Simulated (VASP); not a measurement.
Wanted: the native input for a VASP 6.6.1 run.

```yaml
Task: single point
Functional: PBE
Potentials_or_basis: VASP PAW PBE potentials, release 64 (Mo_sv, Te)
Cutoff: 520 eV
k_mesh: 2 × 2 × 2
Occupations: fermi-dirac, width 0.05 eV
Spin: no spin polarisation
Dipole_correction: no
Further_INCAR_settings: ALGO = Fast; EDIFF = 1e-07; NBANDS = 79
```

The structure of Te4Mo3 lies in POSCAR:

```
Te4Mo3
1.0
    5.1193683600      2.9556670400      3.9141682600
   -5.1193683600      2.9556670400      3.9141682600
    0.0000000000     -5.9113390700      3.9141644800
Mo Te
6 8
Direct
    0.9595383445      0.2550254541      0.0774410302
    0.0729581562      0.9535808586      0.2497402896
    0.2604694260      0.0800663108      0.9530125386
    0.0342429535      0.7357677798      0.9305815958
    0.9340187971      0.0466265095      0.7416155559
    0.7409671831      0.9218957538      0.0437780969
    0.2928654367      0.2703023016      0.2856343211
    0.7138423690      0.7195735448      0.7037322884
    0.8744250619      0.6123370648      0.2575928730
    0.2601577404      0.8704531480      0.6366231565
    0.6197665780      0.2487114270      0.8596123069
    0.1014541627      0.3948007036      0.7461952528
    0.7702601227      0.1214955161      0.3808126589
    0.3655780906      0.7676183142      0.1326777663
```

The input as run:

INCAR

```
SYSTEM = Te4Mo3
PREC = Accurate ; ENCUT = 520
EDIFF = 1E-7 ; ISMEAR = -1
SIGMA = 0.05 ; LREAL = .False.
LASPH = .True. ; NELM = 100
ALGO = Fast ; ISIF = 2
LWAVE = .False. ; LCHARG = .True.
GGA = PE ; LELF = .True.
LVHAR = .True. ; NBANDS = 79
```

KPOINTS

```
Automatic mesh
0
Gamma
  2 2 2
  0 0 0
```

Potentials or basis: VASP PAW PBE potentials, release 64 (Mo_sv, Te).

Launch:

```bash
$ cat potpaw_PBE.64/Mo_sv/POTCAR potpaw_PBE.64/Te/POTCAR > POTCAR
$ mpirun -np 1 vasp_std > vasp.out
```

It gave:

```
Pressure               : 3.1 GPa
Largest force          : 1.741 eV/Å
Band gap on the k mesh : 0.03 eV, indirect (least direct gap 0.15 eV)
```

Caveat: the k mesh is coarse (spacing up to 0.44 Å⁻¹), so the values aren't converged; spin-orbit coupling is left out, which moves the levels of the heavy elements; forces of over 1 eV/Å show positions far from the minimum, so gaps and moduli don't describe the material at rest.

Run time: 7.2 min on 1 thread of Intel(R) Xeon(R) Platinum 8488C (Sapphire Rapids), on a shared host, peak memory 0.49 GiB.
